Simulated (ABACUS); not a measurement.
# Al2Os (I4/mmm) in ABACUS: reference runs

How does Al2Os come out in PBE? The cell is run as given and disturbed.

Program: ABACUS 3.10.1. These are calculated values, not measurements. Logs are shortened: lines on timing, memory, paths and dates and some standing lists are left out, and cuts for length are marked.

**1. Starting point**

The structure is tetragonal, space group I4/mmm (No. 139). The conventional cell has a = 3.155 Å, b = 3.155 Å, c = 8.303 Å, α = 90.00°, β = 90.00°, γ = 90.00°. Os (site symmetry 4/mmm) is surrounded by 10 Al at 2.60 to 2.81 Å. Around Al (site symmetry 4mm) lie 5 Os at 2.60 to 2.81 Å and 5 Al at 2.67 to 2.68 Å.

The cell comes from a database or a generator and needn't be the stable form of this composition.

**2. Single point, PBE**

INPUT reads:

```
INPUT_PARAMETERS
suffix              Al2Os
calculation         scf
basis_type          pw
pseudo_dir          ./
symmetry            1
dft_functional      pbe
ecutwfc             74
pseudo_rcut         10
nspin               1
nbands              15
ks_solver           dav
smearing_method     fd
smearing_sigma      0.00367493
scf_thr             1e-08
scf_nmax            100
mixing_type         broyden
mixing_beta         0.7
cal_force           1
cal_stress          1
kpar                4
```

STRU reads:

```
ATOMIC_SPECIES
Os 190.2300 Os.upf
Al 26.9815 Al.upf

LATTICE_CONSTANT
1.8897261246

LATTICE_VECTORS
-1.5776634096 1.5776634096 4.1512701384
1.5776634096 -1.5776634096 4.1512701384
1.5776634096 1.5776634096 -4.1512701384

ATOMIC_POSITIONS
Direct

Os
0.0
1
0.0000000000 0.0000000000 0.0000000000 1 1 1

Al
0.0
2
0.6613318600 0.6613318600 0.0000000000 1 1 1
0.3386681400 0.3386681400 0.0000000000 1 1 1
```

KPT reads:

```
K_POINTS
0
Gamma
12 12 12 0 0 0
```

Potentials or basis: PseudoDojo NC SR 0.4.1 PBE standard, plane waves.

Started as:

```
> OMP_NUM_THREADS=1 mpirun -np 4 abacus > log
```

running log:

```text
ABACUS v3.10.1

               Atomic-orbital Based Ab-initio Computation at UStc

 ------------------------------------------------------------------------------------

 READING GENERAL INFORMATION
                           global_out_dir = OUT.Al2Os/
                           global_in_card = INPUT
                               pseudo_dir = ./
                              orbital_dir =
                                    DSIZE = 4
                                    GSIZE = 1

 READING UNITCELL INFORMATION
                                    ntype = 2
                  lattice constant (Bohr) = 1.88973
              lattice constant (Angstrom) = 1

 READING ATOM TYPE 1
                               atom label = Os
                      L=0, number of zeta = 1
                      L=1, number of zeta = 1
                      L=2, number of zeta = 1
             number of atom for this type = 1

 READING ATOM TYPE 2
                               atom label = Al
                      L=0, number of zeta = 1
                      L=1, number of zeta = 1
                      L=2, number of zeta = 1
             number of atom for this type = 2

                        TOTAL ATOM NUMBER = 3
DIRECT COORDINATES
    atom                   x                   y                   z     mag                  vx                  vy                  vz
taud_Os1            0.0000000000        0.0000000000        0.0000000000  0.0000        0.0000000000        0.0000000000        0.0000000000
taud_Al1            0.6613318600        0.6613318600        0.0000000000  0.0000        0.0000000000        0.0000000000        0.0000000000
taud_Al2            0.3386681400        0.3386681400        0.0000000000  0.0000        0.0000000000        0.0000000000        0.0000000000

                          Volume (Bohr^3) = 278.911
                             Volume (A^3) = 41.3304

 Lattice vectors: (Cartesian coordinate: in unit of a_0)
             -1.57766            +1.57766            +4.15127
             +1.57766            -1.57766            +4.15127
             +1.57766            +1.57766            -4.15127
 Reciprocal vectors: (Cartesian coordinate: in unit of 2 pi/a_0)
                   +0           +0.316924           +0.120445
            +0.316924                  +0           +0.120445
            +0.316924           +0.316924                  +0
 The esolver type has been set to : ksdft_pw

                PAO radial cut off (Bohr) = 10

 Read in pseudopotential file is Os.upf
                     pseudopotential type = NC
          exchange-correlation functional = PBE
                 nonlocal core correction = 1
                        valence electrons = 16
                                     lmax = 3
                           number of zeta = 4
                     number of projectors = 8
                           L of projector = 0
                           L of projector = 0
                           L of projector = 1
                           L of projector = 1
                           L of projector = 2
                           L of projector = 2
                           L of projector = 3
                           L of projector = 3
                PAO radial cut off (Bohr) = 10

 Read in pseudopotential file is Al.upf
                     pseudopotential type = NC
          exchange-correlation functional = PBE
                 nonlocal core correction = 1
                        valence electrons = 3
                                     lmax = 2
                           number of zeta = 2
                     number of projectors = 6
                           L of projector = 0
                           L of projector = 0
                           L of projector = 1
                           L of projector = 1
                           L of projector = 2
                           L of projector = 2
     initial pseudo atomic orbital number = 18

 SETUP THE ELECTRONS NUMBER
            electron number of element Os = 16
      total electron number of element Os = 16
            electron number of element Al = 3
      total electron number of element Al = 6
            AUTOSET number of electrons:  = 22
                           occupied bands = 11
                                   NBANDS = 15
                                   NLOCAL = 27

%%%%%%%%%%%%%%%%%%%%%%%%%%%%%%%%%%%%%%%%%%%%%%%%%%%%%%%%%%%%%%%%%%%%%%%%%%%%%%%%%%%%%%%%%%%%%%%%%%%%%%%%%%
 Warning: the number of valence electrons in pseudopotential > 8 for Os: [Xe] 4f14 5d6 6s2
 Pseudopotentials with additional electrons can yield (more) accurate outcomes, but may be less efficient.
 If you're confident that your chosen pseudopotential is appropriate, you can safely ignore this warning.
%%%%%%%%%%%%%%%%%%%%%%%%%%%%%%%%%%%%%%%%%%%%%%%%%%%%%%%%%%%%%%%%%%%%%%%%%%%%%%%%%%%%%%%%%%%%%%%%%%%%%%%%%%

 SETUP THE PLANE WAVE BASIS
 energy cutoff for charge/potential (unit:Ry) = 296
            fft grid for charge/potential = [ 50, 50, 50 ]
[... 77 lines left out ...]
       4 -0.25000000  0.00000000  0.25000000  0.0046       3
       5 -0.33333333  0.00000000  0.33333333  0.0046       4
       6 -0.41666667  0.00000000  0.41666667  0.0046       5
[... 22 lines left out ...]
      29  0.33333333  0.25000000  0.41666667  0.0093      40
      30  0.41666667  0.25000000  0.33333333  0.0093      41
[... 133 further k points ...]

                               nkstot now = 163
[... K-POINTS DIRECT COORDINATES: 163 rows ...]

           k-point number in this process = 41
       minimum distributed K point number = 40
[... stars of the k points ...]

[... K-POINTS CARTESIAN COORDINATES: 41 rows ...]

[... K-POINTS DIRECT COORDINATES: 41 rows ...]

 SETUP PLANE WAVES FOR WAVE FUNCTIONS
     energy cutoff for wavefunc (unit:Ry) = 74
              fft grid for wave functions = [ 50, 50, 50 ]
                    number of plane waves = 4433
                         number of sticks = 505

 PARALLEL PW FOR WAVE FUNCTIONS
     PROC   COLUMNS(POT)             PW
        1            505           4433
 --------------- sum -------------------
        1            505           4433

 SETUP NONLOCAL PSEUDOPOTENTIALS IN PLANE WAVE BASIS
 Os non-local projectors:
 projector 1 L=0
 projector 2 L=0
 projector 3 L=1
 projector 4 L=1
 projector 5 L=2
 projector 6 L=2
 projector 7 L=3
 projector 8 L=3
 Al non-local projectors:
 projector 1 L=0
 projector 2 L=0
 projector 3 L=1
 projector 4 L=1
 projector 5 L=2
 projector 6 L=2
      TOTAL NUMBER OF NONLOCAL PROJECTORS = 68

 Init Non-Local PseudoPotential table :
 Init Non-Local-Pseudopotential done.

                                     npwx = 3024

 Make real space PAO into reciprocal space.
       max mesh points in Pseudopotential = 1001
     dq(describe PAO in reciprocal space) = 0.01
                                    max q = 1037

 number of pseudo atomic orbitals for Os is 4
WARNING: norm of atomic wavefunction # 3 of atomic type Os is 0.999998, renormalized
WARNING: norm of atomic wavefunction # 4 of atomic type Os is 0.999953, renormalized

 number of pseudo atomic orbitals for Al is 2
WARNING: norm of atomic wavefunction # 1 of atomic type Al is 0.99999, renormalized
WARNING: norm of atomic wavefunction # 2 of atomic type Al is 0.998797, renormalized

 -------------------------------------------
 SELF-CONSISTENT
 -------------------------------------------
                                 init_chg = atomic

 PW ALGORITHM --------------- ION=   1  ELEC=   1--------------------------------
 Notice: Threshold on eigenvalues was too large.
 hsover_error=0.22 > DRHO=0.0492171
 Origin diag ethr = 0.01
 New diag ethr = 0.000223714

 Density error is 0.0489773770682
                          Error Threshold = 0.000223713869284
----------------------------------------------------------
     Energy           Rydberg                 eV
----------------------------------------------------------
 E_KohnSham     -211.7670431199      -2881.2384350427
 E_Harris       -211.5651672674      -2878.4917731597
 E_Fermi        1.1204077331         15.2439292531
----------------------------------------------------------
[... 63 lines left out ...]
 Density error is 1.28166043602e-09
                          Error Threshold = 1.34139214557e-09
----------------------------------------------------------
     Energy           Rydberg                 eV
----------------------------------------------------------
 E_KohnSham     -211.7697656611      -2881.2754771151
 E_KS(sigma->0) -211.7697616360      -2881.2754223521
 E_Harris       -211.7694723021      -2881.2714857622
 E_band         -12.5202789464       -170.3471342204
 E_one_elec     -76.0933148912       -1035.3026622291
 E_Hartree      48.3330006553        657.6042103492
 E_xc           -45.8971774258       -624.4631351077
 E_Ewald        -138.1122659493      -1879.1137806015
 E_entropy(-TS) -0.0000080500        -0.0001095260
 E_descf        0.0000000000         0.0000000000
 E_exx          0.0000000000         0.0000000000
 E_Fermi        1.1133468272         15.1478606999
----------------------------------------------------------

 charge density convergence is achieved
 final etot is -2881.2754771 eV
 EFERMI = 15.1478607 eV

 STATE ENERGY(eV) AND OCCUPATIONS    NSPIN == 1
 1/41 kpoint (Cartesian) = 0.0000 0.0000 0.0000 (3001 pws)
       1       -70.9219     0.00115741
       2       -30.3318     0.00115741
       3       -30.3318     0.00115741
       4       -30.1991     0.00115741
       5        3.46888     0.00115741
       6        9.22384     0.00115741
       7        10.9442     0.00115741
       8        12.9776     0.00115741
       9        12.9776     0.00115741
      10        13.1171     0.00115741
      11        14.3004     0.00115741
      12        18.1226    1.68092e-29
      13        20.6590    1.56327e-51
      14        20.6590    1.56327e-51
      15        21.6365    5.05900e-60
[... 71 lines left out ...]
       2       -30.4461     0.00925926
       3       -30.3220     0.00925926
       4       -30.1887     0.00925926
       5        6.53803     0.00925926
       6        8.90358     0.00925926
       7        9.97720     0.00925926
       8        11.6877     0.00925926
       9        12.4466     0.00925926
      10        12.4706     0.00925926
      11        13.6724     0.00925926
      12        16.1297    2.74622e-11
      13        18.4082    4.44003e-31
      14        19.9955    7.25086e-45
      15        21.4548    1.53027e-57

[... levels at 35 further k points ...]

------------------------------------------------------------------------------------------
 TOTAL-FORCE (eV/Angstrom)
------------------------------------------------------------------------------------------
                       Os1         0.0000000000         0.0000000000         0.0000000000
                       Al1         0.0000000000         0.0000000000         0.1118677493
                       Al2         0.0000000000         0.0000000000        -0.1118677493
------------------------------------------------------------------------------------------

----------------------------------------------------------------
 TOTAL-STRESS (KBAR)
----------------------------------------------------------------
        44.2070957657         0.0000000000         0.0000000000
         0.0000000000        44.2070957657        -0.0000000000
        -0.0000000000        -0.0000000000        38.8596767541
----------------------------------------------------------------
 TOTAL-PRESSURE: 42.424623 KBAR

 --------------------------------------------
 !FINAL_ETOT_IS -2881.2754771150725901 eV
 --------------------------------------------
```

It took 44 s on 4 MPI ranks of Intel Xeon Platinum 8488C (Sapphire Rapids), shared host; peak memory 0.48 GiB.

Results:

```yaml
Free_energy: -2881.2755 eV
Pressure: 4.2 GPa
Largest_force: 0.112 eV/Å
Band_gap_on_the_k_mesh: 0.37 eV, indirect (least direct gap 1.27 eV)
```

Forces in eV/Å, atoms in the order of the input:
```
Os   0.000  0.000  0.000
Al   0.000  0.000  0.112
Al   0.000  0.000 -0.112
```

Levels at points of the mesh, in eV from the valence-band top:
| k point | band 8 | band 9 | band 10 | band 11 | band 12 | band 13 | band 14 |
| --- | --- | --- | --- | --- | --- | --- | --- |
| (0.00, 0.00, 0.00) | -2.01 | -2.01 | -1.87 | -0.68 | 3.14 | 5.68 | 5.68 |
| (0.50, 0.00, 0.50) | -2.98 | -2.85 | -2.63 | -1.26 | 1.08 | 3.39 | 5.20 |
| (0.50, 0.50, 0.00) | -3.57 | -3.49 | -1.45 | -0.64 | 0.92 | 2.03 | 2.77 |
| (0.50, 0.50, 0.50) | -2.71 | -1.38 | -1.38 | -0.64 | 2.73 | 2.73 | 6.78 |

Caveat: there are fewer bands than atomic start orbitals, so a level may be missed at k points of high symmetry; spin-orbit coupling is left out, which moves the levels of the heavy elements.

**3. Single point, PBE (atoms moved at random, drawn with an rms of 0.05 Å)**

Edit INPUT of step 2 so:

```diff
@@ -20,2 +20,4 @@
 cal_stress          1
-kpar                4
+out_chg             1
+out_pot             2
+out_elf             1
```

STRU reads:

```
ATOMIC_SPECIES
Os 190.2300 Os.upf
Al 26.9815 Al.upf

LATTICE_CONSTANT
1.8897261246

LATTICE_VECTORS
-1.5776634096 1.5776634096 4.1512701384
1.5776634096 -1.5776634096 4.1512701384
1.5776634096 1.5776634096 -4.1512701384

ATOMIC_POSITIONS
Direct

Os
0.0
1
-0.0066930000 -0.0051860000 0.0065210000 1 1 1

Al
0.0
2
0.6542270000 0.6611740000 -0.0008860000 1 1 1
0.3369770000 0.3419290000 0.0068430000 1 1 1
```

KPT is that of step 2.

Potentials or basis: PseudoDojo NC SR 0.4.1 PBE standard, plane waves.

Started as:

```
> OMP_NUM_THREADS=1 mpirun -np 4 abacus > log
```

running log:

```text
ABACUS v3.10.1

               Atomic-orbital Based Ab-initio Computation at UStc

 ------------------------------------------------------------------------------------

 READING GENERAL INFORMATION
                           global_out_dir = OUT.Al2Os/
                           global_in_card = INPUT
                               pseudo_dir = ./
                              orbital_dir =
                                    DSIZE = 4
                                    GSIZE = 1

 READING UNITCELL INFORMATION
                                    ntype = 2
                  lattice constant (Bohr) = 1.88973
              lattice constant (Angstrom) = 1

 READING ATOM TYPE 1
                               atom label = Os
                      L=0, number of zeta = 1
[... 459 lines left out ...]
       8        11.6785     0.00231481
       9        12.4329     0.00231481
      10        12.4714     0.00231481
      11        13.6673     0.00231481
      12        16.1213    9.19688e-12
      13        18.4199    9.96968e-32
      14        19.9943    2.10550e-45
      15        21.4386    6.00687e-58

[... levels at 862 further k points ...]

------------------------------------------------------------------------------------------
 TOTAL-FORCE (eV/Angstrom)
------------------------------------------------------------------------------------------
                       Os1         0.0218072142        -0.1189149327         0.5383555473
                       Al1         0.0463667173         0.1448435877        -0.1075008881
                       Al2        -0.0681739315        -0.0259286550        -0.4308546592
------------------------------------------------------------------------------------------

----------------------------------------------------------------
 TOTAL-STRESS (KBAR)
----------------------------------------------------------------
        46.0457219959         0.0823141671         0.0863976195
         0.0823141671        45.9316627204        -0.7750378526
         0.0863976195        -0.7750378526        43.6073702298
----------------------------------------------------------------
 TOTAL-PRESSURE: 45.194918 KBAR

 --------------------------------------------
 !FINAL_ETOT_IS -2881.2589133021683665 eV
 --------------------------------------------
```

It took 4.8 min on 4 MPI ranks of Intel Xeon Platinum 8488C (Sapphire Rapids), shared host; peak memory 0.96 GiB.

What came out:

```
Free energy            : -2881.2589 eV
Pressure               : 4.5 GPa
Largest force          : 0.552 eV/Å
Band gap on the k mesh : 0.36 eV, indirect (least direct gap 1.26 eV)
```

Forces on the atoms (eV/Å):
```
Os   0.022 -0.119  0.538
Al   0.046  0.145 -0.108
Al  -0.068 -0.026 -0.431
```

Caveat: there are fewer bands than atomic start orbitals, so a level may be missed at k points of high symmetry; spin-orbit coupling is left out, which moves the levels of the heavy elements. A k mesh can miss the band edges.
